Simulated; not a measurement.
ZnCu$_{2}$SiS$_{4}$ single point

The input, for the program (plane waves, PAW):

```yaml
crystal:
  lattice:
    - [7.40224468, 0.0, 0.0]
    - [0.0, 6.36984782, 0.0]
    - [0.0, 0.0, 6.1103801]
  atoms:
    - { symbol: Cu, position: [0.24741, 0.17426, 0.33723] }
    - { symbol: Cu, position: [0.25259, 0.82574, 0.83723] }
    - { symbol: Cu, position: [0.75259, 0.17426, 0.33723] }
    - { symbol: Cu, position: [0.74741, 0.82574, 0.83723] }
    - { symbol: Zn, position: [0.0, 0.34747, 0.84124] }
    - { symbol: Zn, position: [0.5, 0.65253, 0.34124] }
    - { symbol: Si, position: [0.0, 0.6743, 0.3451] }
    - { symbol: Si, position: [0.5, 0.3257, 0.8451] }
    - { symbol: S, position: [0.0, 0.3611, 0.4632] }
    - { symbol: S, position: [0.5, 0.6389, 0.9632] }
    - { symbol: S, position: [0.0, 0.6784, 0.9961] }
    - { symbol: S, position: [0.5, 0.3216, 0.4961] }
    - { symbol: S, position: [0.26269, 0.1724, 0.9589] }
    - { symbol: S, position: [0.23731, 0.8276, 0.4589] }
    - { symbol: S, position: [0.73731, 0.1724, 0.9589] }
    - { symbol: S, position: [0.76269, 0.8276, 0.4589] }
  symmetry: { tolerance: 0.0003 }
kpoints:
  mp_grid: { grid: [4, 4, 4], shift: [0, 0, 0] }
magnetization:
  spin_polarized: false
scf:
  occupations: { method: cold, width: 0.0522 }
  lower_state_search: "off"
  max_iter: 200
hamiltonian:
  pseudopotentials: { kind: paw }
  xc: { exchange: { rpw86: 0.81, b88: 0.19 }, correlation: vwn5 }
basis:
  ecutwfc: 420
  fft_grid_basis: typed
output:
  forces: true
  stress: true
  eigenvalues: true
  bader: true
  populations: true
  elf: true
  write_potential: true
  volumetric_format: npy
  dos:
    e_range: [-12, 8]
    de: 0.05
    projected: { site_lists: { Cu: [Cu], S: [S], Si: [Si], Zn: [Zn] } }
checkpoint:
  read: saved_state
```

The saved state is an earlier solution for the same cell, perhaps on another mesh. 

Output (shortened):

```
Pseudopotentials: kind: paw
Pseudopotential: Cu, paw, valence charge 19, recommended cutoff 420 eV (normal), Cu.paw
Pseudopotential: Zn, paw, valence charge 12, recommended cutoff 420 eV (normal), Zn.paw
Pseudopotential: Si, paw, valence charge 4, recommended cutoff 420 eV (normal), Si.paw
Pseudopotential: S, paw, valence charge 6, recommended cutoff 420 eV (normal), S.paw
Functional definition: unnamed
  exchange = 0.19*b88_x + 0.81*rpw86_x
  correlation = vwn5_c
Crystal: 16 atoms, lattice volume = 288.112 Å³
Basis set: ecut = 420 eV, 5633 PW (Γ), exchange–correlation on 100×90×90 points (8 copies of the dense FFT grid, shifted against one another)
Bands: 94, of which v1, the nominal top of the filled ones, is band 78 counted from 1 (77 counted from 0)
Symmetry: 4 space group operations
Space group: Pmn21 (ITA 31), of the structure as read, at distance tolerance 2.0e-3 Å
k-points: 27 of 64 (time reversal used)
Initial density: read from a saved state, or passed on in memory by an earlier SCF of this step, an earlier step, the calling program or the single point that the run made first
Functional: x = 0.19 b88 + 0.81 rpw86, c = vwn5
Free energy (F): -42263.7652 eV
Harris-Foulkes:  -42263.7652 eV  (|F-HF|=1.31e-9)
Internal energy: -42263.7652 eV  (E = F + TS)
E sigma→0 (E₀):  -42263.7652 eV
Fermi energy:    8.8168 eV
--- Per-component energies (eV) ---
  E_band       = -1936.6069
  E_kinetic    = 2440.1505
  E_local      = -28498.8084  (includes V_loc(G=0)·N_el)
  E_nonlocal   = 3077.5006
  E_hartree    = 12601.2715
  E_xc         = -1594.3880
  E_vxc        = -1388.2022  (∫ρ·V_xc dr)
  E_paw        = -16743.0268  (= ΣΔE_a)
  E_vpaw       = -2769.7825  (= ΣTr[D̂ρ^β])
  E_aug_tail   = 0.0001  (compensation charges beyond the density's cutoff)
  E_ewald      = -13543.3514
  E_core_change = -3.1132  (= ΣΔE_core)
  E_smearing   = 0.0000  (= −TS)
--- Forces (eV/Å), atoms counted from 1 ---
  atom   1  Cu    -0.0183    -0.0428    -0.0711
  atom   2  Cu     0.0183     0.0428    -0.0711
  atom   3  Cu     0.0183    -0.0428    -0.0711
  atom   4  Cu    -0.0183     0.0428    -0.0711
  atom   5  Zn     0.0000     0.0478     0.0429
  atom   6  Zn     0.0000    -0.0478     0.0429
  atom   7  Si     0.0000    -0.2408    -0.1674
  atom   8  Si     0.0000     0.2408    -0.1674
  atom   9  S      0.0000    -0.3680    -0.2212
  atom  10  S      0.0000     0.3680    -0.2212
  atom  11  S      0.0000     0.2419    -0.0379
  atom  12  S      0.0000    -0.2419    -0.0379
  atom  13  S     -0.0155    -0.4391     0.2629
  atom  14  S      0.0155     0.4391     0.2629
  atom  15  S      0.0155    -0.4391     0.2629
  atom  16  S     -0.0155     0.4391     0.2629
--- Stress (GPa, compression-positive) ---
       11.0339       0.0000       0.0000
        0.0000      12.7154       0.0000
        0.0000       0.0000      12.2094
  P = ⅓ Tr σ = 11.9862 GPa (119.862 kbar)
--- Löwdin populations: 16 sites ---
  site symbol       q [e]
     0     Cu     18.4230
     1     Cu     18.4230
     2     Cu     18.4230
     3     Cu     18.4230
     4     Zn     10.7193
     5     Zn     10.7193
     6     Si      3.2393
     7     Si      3.2393
     8      S      6.6159
     9      S      6.6159
    10      S      6.6298
    11      S      6.6298
    12      S      6.6019
    13      S      6.6019
    14      S      6.6019
    15      S      6.6019
  spilling = 0.0096 (of n_electrons = 156.0000)
--- Bader charges: 16 sites ---
  site symbol  charge [e]  shift [e]
     0     Cu      0.4689     0.0003
     1     Cu      0.4689     0.0003
     2     Cu      0.4689     0.0003
     3     Cu      0.4689     0.0003
     4     Zn      0.8863     0.0035
     5     Zn      0.8862     0.0035
     6     Si      2.5484     0.0184
     7     Si      2.5484     0.0184
     8      S     -1.0999     0.0033
     9      S     -1.0999     0.0033
    10      S     -1.0969     0.0034
    11      S     -1.0969     0.0034
    12      S     -1.0878     0.0038
    13      S     -1.0878     0.0038
    14      S     -1.0878     0.0038
    15      S     -1.0878     0.0038
```

Origin: a database entry at a rescaled volume. Caveats: atoms or cell far from equilibrium; forces of this functional can be a tenth off on these datasets.

The run behind this (16 atoms in its input) took 5.3 min (wall time) on one thread (processor not recorded). The program was a development build.
